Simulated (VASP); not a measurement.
# Moving the functional in ZrO2

```yaml
crystal:
  lattice:
    - [5.26000, 0.00000, 0.00000]
    - [0.00000, 5.06800, 0.00000]
    - [0.00000, 0.00000, 5.07700]
  atoms:
    - { symbol: Zr, position: [0.53000, 0.73300, 0.25000] }
    - { symbol: Zr, position: [0.47000, 0.26700, 0.75000] }
    - { symbol: Zr, position: [0.03000, 0.26700, 0.25000] }
    - { symbol: Zr, position: [0.97000, 0.73300, 0.75000] }
    - { symbol: O, position: [0.72900, 0.46300, 0.50000] }
    - { symbol: O, position: [0.27100, 0.53700, 0.00000] }
    - { symbol: O, position: [0.22900, 0.53700, 0.50000] }
    - { symbol: O, position: [0.77100, 0.46300, 0.00000] }
    - { symbol: O, position: [0.86100, 0.93200, 0.39400] }
    - { symbol: O, position: [0.13900, 0.06800, 0.89400] }
    - { symbol: O, position: [0.36100, 0.06800, 0.39400] }
    - { symbol: O, position: [0.63900, 0.93200, 0.89400] }
```

Measurements of this composition are mostly on another form, of space group No. 14.

Kept alike: task band structure; k mesh 4 × 4 × 4; occupations fermi-dirac, width 0.05 eV; no spin polarisation. Program: VASP, PAW files O, Zr_sv, 520 eV. The mesh is that of the run's cell of 12 atoms. No spin-orbit coupling.

| run | band gap (eV) | pressure (GPa) |
| --- | --- | --- |
| A | 3.873 | 6.53 |
| B | 3.910 | 13.68 |
| C | 3.903 | 9.75 |
| D | 3.813 | -0.46 |
| E | 3.764 | -5.57 |
| F | 3.914 | 10.97 |

Pressure is positive in compression; the values hold the error of the finite cutoff, so their zero can differ a little from the energy's minimum. Gaps are the smaller of the mesh's and the band path's. Potentials were made for PBE (BLYP, PBE, PBEsol, RPBE, revPBE); LDA (LDA).

Q: The runs differ in the functional (and the potentials named above) alone: BLYP; LDA; PBE; PBEsol; RPBE; revPBE. Which run is which?

A: Run A is PBE; run B is BLYP; run C is revPBE; run D is PBEsol; run E is LDA; run F is RPBE. The band gap runs from 3.764 (LDA) to 3.914 eV (RPBE). From PBE: BLYP +0.037; LDA -0.109; PBEsol -0.060; RPBE +0.041; revPBE +0.030. The pressure runs from -5.57 (LDA) to 13.68 GPa (BLYP). From PBE: BLYP +7.15; LDA -12.10; PBEsol -6.99; RPBE +4.44; revPBE +3.22. A positive pressure means that the functional's own cell is larger than the one given, a negative one that it is smaller.

Wall time of the runs with 12 atoms in the input: BLYP band structure, 15 min; RPBE band structure, 15 min; PBEsol band structure, 16 min; LDA band structure, 17 min; PBE band structure, 18 min; revPBE band structure, 18 min. They ran on one MPI rank of Intel Xeon Platinum 8488C (Sapphire Rapids). Launch command: `mpirun -np 1 vasp_std > vasp.out`. This isn't a like-for-like benchmark. The hosts were shared with other jobs, which can slow a run.
